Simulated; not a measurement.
# Ta2Sn2O7, one structure, two calculations

Cell: an entry of the Crystallography Open Database (COD), atoms as given.

Space group Fd-3m:1 (No. 227); a = 10.4700 Å.

| site | Wyckoff | site symmetry | x | y | z |
| --- | --- | --- | --- | --- | --- |
| Ta | 16d | .-3m | 0.1250 | 0.1250 | 0.6250 |
| Sn | 16c | .-3m | 0.6250 | 0.6250 | 0.1250 |
| O9 | 8a | -43m | 0.5000 | 0.5000 | 0.0000 |
| O11 | 48f | 2.mm | 0.2000 | 0.5000 | 0.0000 |

One atom of each set is listed; the run and its k-mesh use a cell of 22 atoms with edges of 7.40, 7.40, 7.40 Å.

First run. Method: Kohn–Sham DFT, PBE, plane waves and PAW, scalar-relativistic, 420 eV cutoff, Γ-centred 4×4×4 k-points, Fermi–Dirac smearing 0.01 eV.

```json
{"site": "Ta", "V_zz (10²¹ V/m²)": "19.19", "η": "0.00"}
{"site": "Sn", "V_zz (10²¹ V/m²)": "-24.7", "η": "0.00"}
{"site": "O11", "V_zz (10²¹ V/m²)": "0.88", "η": "0.64"}
```

Second run. The same atoms and settings, except that the functional is r2SCAN and the cutoff is 500 eV.

(1) What does the second run give?

Results:

(1) 

```csv
site,V_zz,η,change of V_zz
Ta,19.29,0.00,+0.10
Sn,-23.7,0.00,+1.03
O11,0.88,0.87,0.00
```

The largest change of V_zz is on Sn, from -24.7 to -23.7. In per cent, |V_zz| changes by +1 on Ta, -4 on Sn, 0 on O (all sites that start above 0.5). Where |V_zz| stays above 0.1, η moves most on O11, from 0.64 to 0.87. Sites without a gradient aren't listed. Isomer shifts (Sn against SnO₂, from the density at the nucleus and a line fitted to measured compounds for each functional; the lines scatter by about 0.1 mm/s, so smaller changes between functionals mean little): Sn 4.12 → 4.22 mm/s.

Without spin–orbit coupling the gradients at and beside Ta can be off by some per cent, at some sites by more.
For the first run: At this cell the PBE pressure is 7 GPa, so with PBE the cell would grow if it were relaxed. The largest force is 1.1 eV/Å, so the atoms aren't at the calculated equilibrium and relaxing them would move these values. With these PAW files V_zz is typically within 2 to 3 % of all-electron values, but misses above 10 % occur on Ta. With a gap of 0.9 eV on this mesh, small gradients can still move by 0.1 × 10²¹ V/m² or more as the k-mesh gets denser.
For the second run: The largest force is 1.3 eV/Å, so the atoms aren't at the calculated equilibrium and relaxing them would move these values. With these PAW files V_zz is typically within 2 to 3 % of all-electron values, but misses above 10 % occur on Sn, Ta. With a gap of 1.0 eV on this mesh, small gradients can still move by 0.1 × 10²¹ V/m² or more as the k-mesh gets denser.

Of two timed runs behind this (inputs of 22 atoms), the shorter took 19 s of wall time and the longer 31 s, on 4 threads of Arm Neoverse N1. Launch command: `dft run input.yaml --threads 4 --pin off --max-ram 8192MiB --backend cpu --events-out ev --progress --plain --runs-dir out`. The hosts were shared with other jobs. The program was a development build.
